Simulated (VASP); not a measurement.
# ScAl: relaxation of cell and atoms with PBE

The system is ScAl.

```xyz
2
Lattice="3.3703 0.0000 0.0000 0.0000 3.3703 0.0000 0.0000 0.0000 3.3703" Properties=species:S:1:pos:R:3 pbc="T T T"
Sc    1.6852    1.6852    1.6852
Al    0.0000    0.0000    0.0000
```

The cell comes from a database or a generator and needn't be the stable form of this composition.

```
Program                : VASP 6.6.1
Task                   : relaxation of cell and atoms
Functional             : PBE
Potentials or basis    : VASP PAW PBE potentials, release 64 (Sc_sv, Al)
Cutoff                 : 600 eV
k mesh                 : 12 × 12 × 12
Occupations            : gaussian, width 0.1 eV
Spin                   : no spin polarisation
Dipole correction      : no
Further INCAR settings : ALGO = Normal; EDIFF = 1e-07; IBRION = 2; EDIFFG = -0.005; NSW = 100; ISIF = 3
```

```yaml
Relaxed_volume: 19.32 Å³/atom
Relaxed_cell: a = 3.381 Å, b = 3.381 Å, c = 3.381 Å, α = 90.00°, β = 90.00°, γ = 90.00°
Space_group_after_relaxing_to_0.05_Å: Pm-3m (No. 221)
Energy_gained_by_relaxing: 0.4 meV/atom
Ionic_steps: 3
Pressure_after_relaxing: 0.0 GPa
Band_gap_on_the_k_mesh: none (metal or under the smearing width)
```

Step by step:
```csv
step,energy change (eV),largest force (eV/Å),pressure (GPa),volume (Å³)
1,0.0000,0.0000,0.70,38.28
2,-0.0007,0.0000,-0.22,38.75
3,-0.0008,0.0000,0.00,38.63
```

Final structure:
```cif
data_structure
_symmetry_space_group_name_H-M 'P 1'
_symmetry_Int_Tables_number 1
_cell_length_a 3.3806
_cell_length_b 3.3806
_cell_length_c 3.3806
_cell_angle_alpha 90.000
_cell_angle_beta 90.000
_cell_angle_gamma 90.000
_cell_volume 38.63
loop_
_atom_site_label
_atom_site_type_symbol
_atom_site_fract_x
_atom_site_fract_y
_atom_site_fract_z
_atom_site_occupancy
Sc1 Sc 0.50000 0.50000 0.50000 1
Al1 Al 0.00000 0.00000 0.00000 1
```

Levels at points of the mesh, in eV from the Fermi level:
```csv
k point,band 3,band 4,band 5,band 6,band 7,band 8,band 9,band 10,band 11
"(0.00, 0.00, 0.00)",-28.06,-28.06,-8.43,-0.64,-0.64,2.69,2.69,2.69,3.70
"(0.50, 0.00, 0.00)",-28.04,-28.04,-5.67,-4.52,0.29,0.79,0.79,2.91,3.76
"(0.50, 0.50, 0.00)",-28.20,-28.03,-4.69,-1.86,-1.86,-0.81,1.53,1.53,3.64
"(0.50, 0.50, 0.50)",-28.18,-28.18,-2.52,-2.52,-2.52,-0.50,2.89,2.89,2.89
```

Wall time 37 s on 1 thread of Intel(R) Xeon(R) 6975P-C (Granite Rapids), on a shared host, peak memory 0.2 GiB.
